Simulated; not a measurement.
Write the native input for the program that does the following.

| Quantity | Value |
| --- | --- |
| Task | elastic constants |
| Functional | PBE |
| Potentials or basis | all-electron LAPW, scalar-relativistic |
| Cutoff | 174 eV (chosen from the basis error) |
| Basis error allowed | 0.001 eV/atom |
| k mesh | 5 × 5 × 5 |
| Occupations | fermi-dirac, width 0.05 eV |
| Spin | no spin polarisation |

The system is LaSb.

```
CELL_PARAMETERS angstrom
0.00000 3.24500 3.24500
3.24500 0.00000 3.24500
3.24500 3.24500 0.00000
ATOMIC_POSITIONS crystal
La 0.00000 0.00000 0.00000
Sb 0.50000 0.50000 0.50000
```

One way to write it, as run:

input.yaml

```yaml
crystal:
  lattice:
    - [0.0, 3.245, 3.245]
    - [3.245, 0.0, 3.245]
    - [3.245, 3.245, 0.0]
  atoms:
    - { symbol: La, position: [0.0, 0.0, 0.0] }
    - { symbol: Sb, position: [0.5, 0.5, 0.5] }
kpoints:
  mp_grid: { grid: [5, 5, 5] }
scf:
  occupations: { method: fermi_dirac, width: 0.05 }
hamiltonian:
  xc: pbe
  pseudopotentials: { kind: all_electron, lapw: { basis_error: 0.001 } }
output:
  forces: true
  stress: true
elastic:
  mode: clamped_ion
  stencil: two_point
```

Potentials or basis: all-electron LAPW, scalar-relativistic.

Run with:

```console
$ dft run input.yaml --threads 2 --pin off --max-ram 6144MiB --backend cpu --events-out ev --progress --plain --runs-dir out
```

It gave:

The pressure is 1.6 GPa. The band gap on the k mesh is none (metal or under the smearing width), the clamped-ion elastic constants C11, C12, C44 are 140, 16, 17 GPa and the voigt bulk modulus is 58 GPa.

Caveat: the k mesh is thin for a metal, which can move the energy by tens of meV per atom; a metal's response needs a denser mesh; elastic constants of metals need much finer meshes, so these are rough.

It took 31 s on 2 threads of Arm Neoverse N1, on a shared host, peak memory 0.32 GiB.
